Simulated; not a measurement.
Crystal: GaGeTe.

```
Te Ge Ga
1.0
     2.03608    1.17553   12.00491
    -2.03608    1.17553   12.00491
     0.00000   -2.35107   12.00491
Te Ge Ga
2 2 2
Direct
  0.88637 0.88637 0.88637
  0.11363 0.11363 0.11363
  0.67776 0.67776 0.67776
  0.32224 0.32224 0.32224
  0.74541 0.74541 0.74541
  0.25459 0.25459 0.25459
```

The cell is a database's computed one.

Base run:

* Program: an electronic-structure code
* Functional: LDA
* Potentials or basis: all-electron LAPW, scalar-relativistic
* Cutoff: 299 eV (chosen from the basis error)
* Basis error allowed: 0.002 eV/atom
* k mesh: 8 × 8 × 8
* Occupations: fermi-dirac, width 0.05 eV
* Spin: no spin polarisation

Its results: band gap on the k mesh 0.11 eV, direct; pressure -2.1 GPa; largest force 0.130 eV/Å.

Q: The run is repeated on the same cell with these changes: functional from LDA to PBEsol. What comes out?

A: Band gap on the k mesh 0.22 eV, direct; pressure -0.6 GPa; largest force 0.027 eV/Å.

PBEsol binds less tightly than LDA, so the same cell stands under more pressure.

Caveats: spin-orbit coupling is left out, which moves the levels of the heavy elements.

A k mesh can miss the band edges.

Wall-clock times with 6 atoms in the input: LDA band structure, 21 s; PBEsol band structure, 21 s. They ran on 4 threads of AMD EPYC 9R45 (Zen 5). The times give a sense of scale, and aren't a controlled comparison. The hosts were shared, so the times are rough. The program was a development build.
